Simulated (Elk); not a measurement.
# Core levels of Hg

```
CELL_PARAMETERS angstrom
0.00000 2.39191 2.39191
2.39191 0.00000 2.39191
2.39191 2.39191 0.00000
ATOMIC_POSITIONS crystal
Hg 0.00000 0.00000 0.00000
```

The cell is the one relaxed in the Materials Project (mp-753304), not relaxed further here; entries there can be hypothetical.

Method: Elk 11.2.3 with local patches, DFT, PBE, all-electron APW+lo, Dirac cores, scalar-relativistic bands.

Settings: a Γ-centred 10×10×10 k mesh, Fermi–Dirac smearing of 0.0136 eV, R·Kmax = 8 on the mean sphere radius, lmax = 10, no spin polarisation; no run of a second program bears this one out, and levels, gaps and moments can depend on Elk's basis and start.

Levels are Kohn–Sham eigenvalues in eV below the Fermi level. Cores are solved by the Dirac equation on point nuclei, without Breit or QED terms; the bands are scalar-relativistic. These are initial-state values: measured binding energies are usually larger (except deep s levels of the heaviest atoms), while splittings and shifts carry over better.

Hg (sphere radius 2.80 bohr, 78.81 e inside): 1s 83046.2, 2s 14703.5, 2p1/2 14104.5, 2p3/2 12156.3, 3s 3486.3, 3p1/2 3217.1, 3p3/2 2785.5, 3d3/2 2341.0, 3d5/2 2248.6, 4s 763.91, 4p1/2 648.58, 4p3/2 544.37, 4d3/2 356.18, 4d5/2 336.76, 4f5/2 94.60, 4f7/2 90.41, 5s 114.29

**Question.** What are the spin–orbit splittings of the core shells of Hg?

**Answer.** 2p 1948.2 eV, 3p 431.6 eV, 3d 92.4 eV, 4p 104.2 eV, 4d 19.4 eV, 4f 4.2 eV.

Shifts from these values (positive: deeper below the Fermi level) under changes of the run:

```csv
change,Hg 1s (eV),Hg 5s (eV)
volume scaled by 0.97,+0.11,+0.11
volume scaled by 1.06,-0.21,-0.22
```

Cost: 3 timed runs behind this took 18 to 47 s of wall time each, on one thread of Arm Neoverse N1 (where recorded). Launch command: `OMP_NUM_THREADS=1 elk`. Some hosts were shared with other jobs.
